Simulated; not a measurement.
Hf3Ge:

```
Hf Ge
1.0
    -2.09397    2.09397    4.63807
     2.09397   -2.09397    4.63807
     2.09397    2.09397   -4.63807
Hf Ge
3 1
Direct
  0.50000 0.50000 0.00000
  0.25000 0.75000 0.50000
  0.75000 0.25000 0.50000
  0.00000 0.00000 0.00000
```

The cell comes from a database or a generator and needn't be the stable form of this composition.

Base run:

```yaml
Program: an electronic-structure code
Functional: r2SCAN
Potentials_or_basis: all-electron LAPW, scalar-relativistic
Cutoff: 227 eV (chosen from the basis error)
Basis_error_allowed: 0.002 eV/atom
k_mesh: 9 × 9 × 9
Occupations: fermi-dirac, width 0.05 eV
Spin: no spin polarisation
```

Its results: pressure -1.7 GPa.

Problem. The run is repeated on the same cell with these changes: functional from r2SCAN to PBEsol. What comes out?

Solution. Pressure -4.6 GPa.

Timing: of two timed runs behind this (inputs of 4 atoms), the shorter took 86 s of wall time and the longer 1.7 min, on 2 threads of Arm Neoverse V2. The hosts were shared, and the program was a development build.
